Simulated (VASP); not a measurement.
Crystal: NiS.

```xyz
4
Lattice="3.4250 0.0000 0.0000 -1.7125 2.9661 0.0000 0.0000 0.0000 5.3400" Properties=species:S:1:pos:R:3 pbc="T T T"
Ni    0.0000    0.0000    0.0000
Ni    0.0000    0.0000    2.6700
S     0.0000    1.9774    1.3350
S     1.7125    0.9887    4.0050
```

Base run:

```yaml
Program: VASP 6.6.1
Functional: LDA
Potentials_or_basis: VASP PAW LDA potentials, release 64 (Ni, S)
Cutoff: 520 eV
k_mesh: 6 × 6 × 4
Occupations: gaussian, width 0.05 eV
Spin: collinear spin, antiferromagnetic start
Starting_moments: "[1.0, -1.0, 0.0, 0.0] μB"
```

Its results: band gap on the k mesh none (metal or under the smearing width); pressure -12.6 GPa; net moment 0.00 μB per cell.

Problem. The run is repeated on the same cell with these changes: further incar settings from ALGO = Fast; EDIFF = 1e-07 to ALGO = Fast; EDIFF = 1e-07; NBANDS = 28; hubbard terms from none to Ni d U = 4 eV. What comes out?

Solution. Band gap on the k mesh 0.35 eV, indirect (least direct gap 0.75 eV); pressure -7.6 GPa; net moment 0.00 μB per cell; site moments Ni +1.07, -1.07; S +0.00 μB.

A k mesh can miss the band edges.

Wall time of the runs with 4 atoms in the input: LDA single point, 39 s; LDA+U single point, 54 s. They ran on one MPI rank of Intel Xeon Platinum 8488C (Sapphire Rapids). Launch command: `mpirun -np 1 vasp_std > vasp.out`. Each time covers all that its run computed. The hosts were shared, so the times are rough.
